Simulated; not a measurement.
## ZnS with Na replacing Zn: a ladder of calculations

Cell of run 1: a supercell of ZnS (space group P6_3mc) built from an entry of the Crystallography Open Database (COD), with all atoms left at the host's positions.

Space group P31m (No. 157); a = 6.6211, c = 12.5200 Å, γ = 120.00°.

```csv
site,Wyckoff,site symmetry,x,y,z
Na,1a,3.m,0.0000,0.0000,0.0000
Zn2,2b,3..,0.3333,0.6667,0.0000
Zn4,1a,3.m,0.0000,0.0000,0.5000
Zn5,2b,3..,0.3333,0.6667,0.5000
Zn7,3c,..m,0.3333,0.3333,0.2500
Zn10,3c,..m,0.3333,0.0000,0.7500
S13,1a,3.m,0.0000,0.0000,0.1875
S14,2b,3..,0.3333,0.6667,0.1875
S16,1a,3.m,0.0000,0.0000,0.6875
S17,2b,3..,0.3333,0.6667,0.6875
S19,3c,..m,0.3333,0.3333,0.4375
S22,3c,..m,0.3333,0.0000,0.9375
```

One atom of each set is listed.

Relaxed positions (PBE, cell held):

Na (0.0000, 0.0000, 0.0009)
Zn2 (0.3333, 0.6667, 0.9961)
Zn4 (0.0000, 0.0000, 0.5014)
Zn5 (0.3333, 0.6667, 0.5004)
Zn7 (0.3351, 0.3351, 0.2512)
Zn10 (0.3383, 0.0000, 0.7509)
S13 (0.0000, 0.0000, 0.2049)
S14 (0.3333, 0.6667, 0.1870)
S16 (0.0000, 0.0000, 0.6881)
S17 (0.3333, 0.6667, 0.6838)
S19 (0.3351, 0.3351, 0.4393)
S22 (0.3600, 0.0000, 0.9320)

All runs are DFT with the program (plane waves and PAW, scalar-relativistic unless spin–orbit coupling is named, Γ-centred meshes, Fermi–Dirac smearing where given) in this cell, at cell charge -1.

Run 1: PBE, atoms at the host's positions; 420 eV, 3×3×2 k-points, smearing 0.01 eV.
Run 2: PBE, atoms relaxed; 420 eV, 3×3×2 k-points, smearing 0.01 eV.
Run 3: r2SCAN, at the relaxed atoms; 500 eV, 3×3×2 k-points, smearing 0.01 eV.

| run | Na V_zz (η) | Zn2 V_zz (η) | Zn10 V_zz (η) | S13 V_zz (η) |
| --- | --- | --- | --- | --- |
| 1 | 0.20 (0.00) | 1.90 (0.00) | -1.55 (0.11) | -8.87 (0.00) |
| 2 | 0.093 (0.00) | 3.61 (0.00) | -2.71 (0.14) | -9.82 (0.00) |
| 3 | ? | ? | ? | ? |

V_zz in 10²¹ V/m²; 4 of the 12 sets of like atoms are followed.

Question: Estimate the row of run 3.

Answer: Na: 0.097 (0.00); Zn2: 3.63 (0.00); Zn10: -2.78 (0.14); S13: -9.40 (0.00). It lies nearest to run 2, from whose tensors on these sites it differs by 0.42 at most (largest principal value of the difference, on S13). Taken one at a time, the positions of the atoms (as given or relaxed) move the tensors on these sites by up to 1.71 (largest principal value of the change, on Zn2), the functional (r2SCAN with its higher cutoff) by 0.42 (S13). On Zn10 V_xx and V_yy change places between runs (or their axes turn by over 50°), so η hides a larger change.

The defect repeats with the cell of 24 atoms, so it feels its images: sites between two images don't show the values beside a lone defect, and zeros or small values of η there can come from the images' arrangement. S and Zn carry a gradient in the pure host already, so the values there aren't the defect's effect alone. A uniform background compensates the cell's charge. The relaxation keeps the site symmetry 3m of the start, so the impurity can move only along its axis; a start off the site could end lower. With these PAW files V_zz is typically within 2 to 3 % of all-electron values, but misses above 10 % occur on Zn. In run 1 the atoms aren't at the calculated equilibrium (largest force 1.9 eV/Å).

Time and hardware: 3 timed runs behind this (inputs of 24 atoms) needed 54 s to 1.7 min of wall time each, on one thread of Intel Xeon Platinum 8259CL (Skylake/Cascade Lake). Launch command: `dft run input.yaml --threads 1 --pin off --max-ram 3072MiB --backend cpu --events-out ev --progress --plain --runs-dir out`. The machines were shared with other jobs. The program was a development build.
